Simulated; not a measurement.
The system is ThH2.

```
Th H
1.0
    -2.05000    2.05000    2.51500
     2.05000   -2.05000    2.51500
     2.05000    2.05000   -2.51500
Th H
1 2
Cartesian
  0.0000 0.0000 0.0000
  2.0500 0.0000 1.2575
  0.0000 2.0500 1.2575
```

Base run:

* Program: an electronic-structure code
* Functional: PBEsol
* Potentials or basis: built-in PAW
* Cutoff: 420 eV
* Density cutoff: 1680 eV
* k mesh: 9 × 9 × 9
* Occupations: fermi-dirac, width 0.05 eV
* Spin: no spin polarisation

Its results: band gap on the k mesh none (metal or under the smearing width); pressure -6.0 GPa.

Q: The run is repeated on the same cell with these changes: functional from PBEsol to LDA. What comes out?

A: Band gap on the k mesh none (metal or under the smearing width); pressure -7.3 GPa.

LDA binds more tightly than PBEsol, so the same cell stands under less pressure.

Caveats: spin-orbit coupling is left out, which moves the levels of the heavy elements; the PAW data sets come from PBE, with cores solved anew for the run's functional, which leaves a small shift of forces and pressure.

Not every run made on this cell is shown here.

Wall-clock times with 3 atoms in the input: LDA band structure, 2.4 s; PBEsol band structure, 2.5 s. They ran on 2 threads of Arm Neoverse V1. Each time covers all that its run computed. The hosts were shared, and the program was a development build.
